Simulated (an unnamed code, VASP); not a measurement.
**TiSeS (TiSeS, 1T) in two plane-wave programs**

One calculation is typed for both programs; each brings its own data sets. How far apart do they land? The cell is invented: As first built, before any earlier steps moved the atoms or strained the cell (in the runner's words): 3x3x1 conventional cells of the TiSe2 type (27 atoms: 9 S, 9 Ti, 9 Se); Se/S share their sites, the best of 600 random draws by like-pair counts in two shells; start lattice by linear mixing of the end members' cells; atoms moved at random by 0.02 A. It may not be a known or stable phase. Of the first pair: The structure shown is the start of the unnamed-code relaxation below; VASP solves that cell, so the two are compared at the walk's first step.

Main program and level: unnamed code; plane waves, with VASP 6.6.1 beside it; PBE.

**1. Set-up**

The cell holds 27 atoms: 9 S, 9 Ti and 9 Se. Its edges and angles: a = 10.422 Å, b = 10.422 Å, c = 5.849 Å, α = 90.0°, β = 90.0°, γ = 120.0°. It derives from TiSe2 (TiSe2 type, space group 164), repeated 3×3×1. As first built, before any earlier steps moved the atoms or strained the cell (in the runner's words): 3x3x1 conventional cells of the TiSe2 type (27 atoms: 9 S, 9 Ti, 9 Se); Se/S share their sites, the best of 600 random draws by like-pair counts in two shells; start lattice by linear mixing of the end members' cells; atoms moved at random by 0.02 A.

**2. The unnamed code: relaxation, PBE**

The unnamed code runs on its default PAW (the set named soft_2) files.

The two programs are compared at the cell with which this relaxation starts, whose forces are those of its first step.

Contents of input.yaml:

```yaml
crystal:
  lattice:
    - [10.422, 0.0, 0.0]
    - [-5.211, 9.02572, 0.0]
    - [0.0, 0.0, 5.8495]
  atoms:
    - { symbol: S, position: [0.22263, 0.11127, 0.7437] }
    - { symbol: S, position: [0.22254, 0.77398, 0.74115] }
    - { symbol: S, position: [0.44118, 0.2208, 0.2535] }
    - { symbol: S, position: [0.44635, 0.55783, 0.25253] }
    - { symbol: S, position: [0.55805, 0.44913, 0.74762] }
    - { symbol: S, position: [0.77571, 0.22397, 0.25568] }
    - { symbol: S, position: [0.77843, 0.55646, 0.25824] }
    - { symbol: S, position: [0.89072, 0.44677, 0.74622] }
    - { symbol: S, position: [0.8914, 0.77915, 0.74205] }
    - { symbol: Ti, position: [0.99941, 0.00428, 0.99726] }
    - { symbol: Ti, position: [0.99923, 0.33574, 0.00398] }
    - { symbol: Ti, position: [0.00123, 0.66962, 0.99837] }
    - { symbol: Ti, position: [0.33125, 0.9971, 0.00714] }
    - { symbol: Ti, position: [0.33452, 0.33505, 0.99476] }
    - { symbol: Ti, position: [0.33248, 0.66284, 0.99794] }
    - { symbol: Ti, position: [0.66976, 0.00334, 0.00573] }
    - { symbol: Ti, position: [0.6654, 0.33063, 0.00157] }
    - { symbol: Ti, position: [0.66687, 0.66846, 0.00195] }
    - { symbol: Se, position: [0.11544, 0.22385, 0.25505] }
    - { symbol: Se, position: [0.11196, 0.55511, 0.25394] }
    - { symbol: Se, position: [0.22112, 0.44412, 0.743] }
    - { symbol: Se, position: [0.1098, 0.88579, 0.25388] }
    - { symbol: Se, position: [0.55606, 0.10956, 0.74157] }
    - { symbol: Se, position: [0.44751, 0.88789, 0.26141] }
    - { symbol: Se, position: [0.55617, 0.77903, 0.74804] }
    - { symbol: Se, position: [0.88699, 0.10952, 0.74531] }
    - { symbol: Se, position: [0.77869, 0.8907, 0.2538] }
kpoints:
  mp_grid: { grid: [3, 3, 4] }
hamiltonian:
  xc: pbe
scf:
  occupations: { method: methfessel_paxton, width: 0.15 }
output:
  forces: true
  stress: true
relax:
  f_tol: 0.02
  max_steps: 45
  cell: { stress_tol: 0.1 }
```

The run is started by

```
dft run input.yaml --threads 4 --pin off --max-ram 15360MiB --backend cpu --events-out ev --progress --plain --runs-dir out
```

Numbers of over 12 decimals in the logs are rounded to 6 here.

Output:

```text
The last accepted step is kept in <dir> (removed where the run ends without a failure and the disk answers)
Engine: dft, aarch64-unknown-linux-gnu
Pseudopotentials: kind: paw
Pseudopotential: S, paw, valence charge 6, recommended cutoff 420 eV (normal), S.paw
Pseudopotential: Ti, paw, valence charge 12, recommended cutoff 420 eV (normal), Ti.paw
Pseudopotential: Se, paw, valence charge 16, recommended cutoff 420 eV (normal), Se.paw
Functional definition: PBE
  parameter kappa = 0.804
  parameter beta = 0.066725
  exchange = pbe_x(kappa = kappa, mu = beta*pi^2/3)
  correlation = pbe_c(beta = beta)
Crystal: 27 atoms, lattice volume = 550.239 Å³
Basis set: ecut = 420 eV, 10705 PW (Γ), exchange–correlation on 144×144×80 points (8 copies of the dense FFT grid, shifted against one another)
Bands: 184, of which v1, the nominal top of the filled ones, is band 153 counted from 1 (152 counted from 0)
Symmetry: 1 space group operations
Space group: P1 (ITA 1), of the structure as read, at distance tolerance 8.2e-5 Å
k-points: 19 of 36 (time reversal used)
Non-local potential: S, projectors of the file, l = 0: 2, l = 1: 2, l = 2: 2
Non-local potential: Ti, projectors of the file, l = 0: 3, l = 1: 2, l = 2: 3, l = 3: 1
Non-local potential: Se, projectors of the file, l = 0: 2, l = 1: 2, l = 2: 3, l = 3: 1
PAW form: soft (Blöchl's): semilocal exchange-correlation on the pseudo side does not see the compensation charge
PAW one-centre angular grid: S, 110 points (default); XC on 64 Gauss nodes
PAW one-centre angular grid: Ti, 590 points (default); XC on 64 Gauss nodes
PAW one-centre angular grid: Se, 590 points (default); XC on 64 Gauss nodes
Initial density: superposition of atomic densities (neutral atoms: chi_scale 0, normalization atom), corrected by the library's trained network
Initial wavefunctions: pseudopotential atomic-orbital guess
Functional: x = pbe(κ = 0.804, μ = 0.219515), c = pbe(β = 0.066725)
SCF iter   1: F=—  HF=-79868.760222 eV  |F-HF|=—  |Δ(HF+E_count)|=         —  Δρ=2.49e-3  dr2=7.22e-2  ethr=1.77e-3  ⟨swp⟩=5.0  Hψ=12519  notcnv=0
preconditioner: auto → LDOS  [metal: Δε(μ)=0.026 eV  Ē_g=6.639 eV  σ=0.150 eV  W_gap=0.14  n_scr=142 (ndim 8)  ℏωp=19.0 eV  f_vac=0.018  D(μ)=8.52/eV (n_scr^D=44)  β→1.0]
SCF iter   2: F=—  HF=-79868.767088 eV  |F-HF|=—  |Δ(HF+E_count)|=   6.87e-3  S|Δr|=    0.00e0  Δρ=3.07e-3  dr2=1.12e-1  ethr=2.36e-5  ⟨swp⟩=2.0  Hψ=4941  notcnv=0
SCF iter   3: F=—  HF=-79868.756420 eV  |F-HF|=—  |Δ(HF+E_count)|=   1.07e-2  S|Δr|=    0.00e0  Δρ=7.85e-4  dr2=6.88e-3  ethr=2.36e-5  ⟨swp⟩=2.0  Hψ=4187  notcnv=0  defer=2
SCF iter   4: F=—  HF=-79868.755643 eV  |F-HF|=—  |Δ(HF+E_count)|=   7.77e-4  S|Δr|=    0.00e0  Δρ=8.42e-5  dr2=7.43e-5  ethr=2.25e-6  ⟨swp⟩=2.0  Hψ=4012  notcnv=0
SCF iter   5: F=—  HF=-79868.755820 eV  |F-HF|=—  |Δ(HF+E_count)|=   1.77e-4  S|Δr|=    0.00e0  Δρ=2.14e-5  dr2=3.25e-6  ethr=2.43e-8  ⟨swp⟩=2.0  Hψ=4883  notcnv=0
SCF iter   6: F=—  HF=-79868.755820 eV  |F-HF|=—  |Δ(HF+E_count)|=   3.65e-8  S|Δr|=    0.00e0  Δρ=4.82e-6  dr2=1.07e-7  ethr=1.06e-9  ⟨swp⟩=2.0  Hψ=5064  notcnv=0
SCF iter   7: F=-79868.755820 eV  HF=-79868.755820 eV  |F-HF|=1.73e-9  |Δ(HF+E_count)|=   4.72e-8  S|Δr|=    0.00e0  Δρ=1.49e-6  dr2=1.13e-8  ethr=3.27e-11  ⟨swp⟩=4.0  Hψ=10353  notcnv=0
SCF 1 converged in 7 iterations: F = -79868.755820 eV  dr2 = 1.13e-8
  greatest PAW one-centre occupation: 1.000 electrons in one spin orbital (limit 2), on the Se atom at site 26 (counted from 0), in its partial waves of l = 2
relax step   1: F+E_penalty+E_count = -79868.75582008 eV  Δ(F+E_penalty+E_count) = +0.000e0 eV  max|allowed force component| = 1.194e0 eV/Å  Δτ_max = 0.0000 Å  P = +0.429 GPa  Ω = 550.239 Å³  (7 SCF iters, dr2 threshold 1.00e-7 eV, accepted)
[...]
relax step   9: F+E_penalty+E_count = -79870.12039465 eV  Δ(F+E_penalty+E_count) = -3.639e-3 eV  max|allowed force component| = 5.449e-2 eV/Å  Δτ_max = 0.0335 Å  P = +0.133 GPa  Ω = 629.769 Å³  energy of the carried Pulay correction = -1.453e-3 eV  (10 SCF iters, accepted)
[...]
relax step  10: F+E_penalty+E_count = -79870.12156210 eV  Δ(F+E_penalty+E_count) = -1.167e-3 eV  max|allowed force component| = 7.016e-3 eV/Å  Δτ_max = 0.0052 Å  P = +0.024 GPa  Ω = 631.670 Å³  energy of the carried Pulay correction = -1.637e-3 eV  (6 SCF iters, dr2 threshold 1.86e-7 eV, accepted)
[...]
relax step  11: F+E_penalty+E_count = -79870.12296482 eV  Δ(F+E_penalty+E_count) = -1.403e-3 eV  max|allowed force component| = 7.012e-3 eV/Å  Δτ_max = 0.0000 Å  P = +0.019 GPa  Ω = 631.670 Å³  stress off target by 2.28e-2 GPa  SCF on the basis re-selected at this cell (its energy is not comparable with the rows above)  (8 SCF iters)
basis re-selected at this cell: Δ(F+E_penalty+E_count) = -1.403e-3 eV, ΔP = -0.005 GPa vs the last step (what re-selecting the basis moved, of the pressure what is left beyond the Pulay correction that the steps carried, after the strain that the cell walked since its last selection, with what the two solves' SCF thresholds leave and, on support functions, any second-order correction that the steps lacked; it is no m [...]
SCF converged after 8 iterations
Stability not checked: this state was not tested for a lower state beside it, because cold or Methfessel-Paxton smearing, or corrected tetrahedra, fill the levels in a way that the test cannot read (fill_not_monotonic; see scf.lower_state_search)
Free energy (F): -79870.122965 eV
Harris-Foulkes:  -79870.122965 eV  (|F-HF|=1.46e-11)
Internal energy: -79870.112754 eV  (E = F + TS)
E sigma→0 (E₀):  -79870.120412 eV
Entropy (-TS):   -0.010211 eV (-0.378 meV/atom)
Fermi energy:    6.952877 eV
Step filling:    the computed levels leave a gap of 0.0064 eV = 0.0 smearing widths at the electron count; against every level under it full and every level over it empty, smearing changes F+E_penalty+E_count by -5.095 meV and its σ→0 estimate by -2.542 meV
--- Per-component energies (eV) ---
  E_band       = -5726.370031
  E_kinetic    = 4469.448232
  E_local      = -42492.075448  (includes V_loc(G=0)·N_el)
  E_nonlocal   = -5051.254348
  E_hartree    = 19856.657321
  E_xc         = -2694.147807
  E_vxc        = -2774.171213  (∫ρ·V_xc dr)
  E_paw        = -32020.422169  (= ΣΔE_a)
  E_vpaw       = 408.372516  (= ΣTr[D̂ρ^β])
  E_aug_tail   = -0.004392  (compensation charges beyond the density's cutoff)
  E_ewald      = -21938.314142
  E_smearing   = -0.010211  (= −TS)
  E_closure    = -0.000000  (closes the sum)
  Σ components = -79870.122965   (vs F -79870.122965, Δ=0.00e0)
--- Forces (eV/Å), atoms counted from 1 ---
  atom   1  S      0.00098380    -0.00090777     0.00264752
  atom   2  S     -0.00092424     0.00111785    -0.00551714
  atom   3  S     -0.00701151     0.00177761    -0.00094573
  atom   4  S      0.00279666    -0.00178907     0.00216283
  atom   5  S     -0.00062030     0.00258332     0.00413051
  atom   6  S      0.00406892    -0.00134136     0.00128638
  atom   7  S     -0.00219598    -0.00017941    -0.00248296
  atom   8  S     -0.00079091    -0.00220611     0.00298889
  atom   9  S      0.00135743    -0.00176944    -0.00177196
  atom  10  Ti     0.00401226    -0.00079820     0.00281138
  atom  11  Ti     0.00261863     0.00315707     0.00062428
  atom  12  Ti     0.00088525     0.00156455     0.00159966
  atom  13  Ti     0.00130097    -0.00197417    -0.00050855
  atom  14  Ti    -0.00069832     0.00023782    -0.00013319
  atom  15  Ti    -0.00011191    -0.00141010    -0.00195122
  atom  16  Ti    -0.00059570    -0.00009309    -0.00173551
  atom  17  Ti    -0.00377621     0.00110158    -0.00326786
  atom  18  Ti     0.00081422    -0.00239764     0.00010670
  atom  19  Se     0.00119544    -0.00078777     0.00370879
  atom  20  Se     0.00029574    -0.00536930    -0.00159704
  atom  21  Se    -0.00127907     0.00326701    -0.00171250
  atom  22  Se    -0.00152478     0.00165684    -0.00170007
  atom  23  Se    -0.00027620    -0.00068288    -0.00093252
  atom  24  Se     0.00307151     0.00126390     0.00336704
  atom  25  Se    -0.00226636     0.00176965    -0.00236060
  atom  26  Se    -0.00122706     0.00127320    -0.00277551
  atom  27  Se    -0.00010101     0.00093555     0.00394965
  max |Σ_I F_I| component: 8.76e-6 eV/Å
--- Stress (GPa, compression-positive) ---
        0.021689       0.001337       0.001839
        0.001337       0.020145      -0.000343
        0.001839      -0.000343       0.016556
  P = ⅓ Tr σ = 0.0195 GPa (0.195 kbar)
--- Relaxed structure (9 steps of the walk, 9 accepted, 2 SCFs on fresh bases) ---
  F+E_penalty+E_count = -79870.12296482 eV   max|allowed force component| = 7.012e-3 eV/Å   (the final SCF, on the basis selected at the relaxed cell)
  cell:  # Å, volume = 631.6704 Å³
    - [10.413281, -0.00163914, -0.000500467]
    - [-5.208060, 9.021788, 0.013468]
    - [-0.000280894, 0.00856604, 6.724354]
  atoms:
    - { symbol: S, position: [0.222221, 0.112604, 0.793607] }
    - { symbol: S, position: [0.221489, 0.778578, 0.795989] }
    - { symbol: S, position: [0.447275, 0.222567, 0.207171] }
    - { symbol: S, position: [0.444443, 0.555678, 0.205210] }
    - { symbol: S, position: [0.556711, 0.444776, 0.788308] }
    - { symbol: S, position: [0.775942, 0.222531, 0.204088] }
    - { symbol: S, position: [0.777382, 0.554461, 0.209381] }
    - { symbol: S, position: [0.889887, 0.447199, 0.790776] }
    - { symbol: S, position: [0.889466, 0.778797, 0.794086] }
    - { symbol: Ti, position: [1.002796, -0.0017724, 0.997417] }
    - { symbol: Ti, position: [0.996747, 0.334953, -0.000576141] }
    - { symbol: Ti, position: [-0.00301501, 0.665025, 0.993549] }
    - { symbol: Ti, position: [0.332594, 1.002505, -0.00422697] }
    - { symbol: Ti, position: [0.339125, 0.334455, 1.001212] }
    - { symbol: Ti, position: [0.333895, 0.666703, 0.997607] }
    - { symbol: Ti, position: [0.668491, 0.00355146, 0.000386336] }
    - { symbol: Ti, position: [0.667518, 0.337562, 0.00171612] }
    - { symbol: Ti, position: [0.666022, 0.660891, 0.000128871] }
    - { symbol: Se, position: [0.112637, 0.224598, 0.233263] }
    - { symbol: Se, position: [0.110994, 0.555490, 0.235511] }
    - { symbol: Se, position: [0.222141, 0.443345, 0.764778] }
    - { symbol: Se, position: [0.111251, 0.887564, 0.238170] }
    - { symbol: Se, position: [0.555039, 0.113177, 0.762294] }
    - { symbol: Se, position: [0.444904, 0.889801, 0.232855] }
    - { symbol: Se, position: [0.557410, 0.778133, 0.764423] }
    - { symbol: Se, position: [0.891451, 0.111556, 0.765364] }
    - { symbol: Se, position: [0.776084, 0.887263, 0.232903] }
```

Run time: 13 min. Hardware: 4 threads of Arm Neoverse V2, shared host; peak memory 3.2 GiB.

(Continued in part 2 of 3.)

[Lines on the potential files, build, host, timing and source positions are cut from VASP's logs without a mark.]

[Logs are printed without paths, hosts, clocks, repeated set-up lines and the standing remarks that a program may print on its own settings, such as how far it seeks lower states.]

[Hosts, paths, dates, database ids (printed as entryN), source tags and the programs' standing remarks are cut or masked in the printed files.]

[VASP runs that did not converge can be left out without a line of their own.]
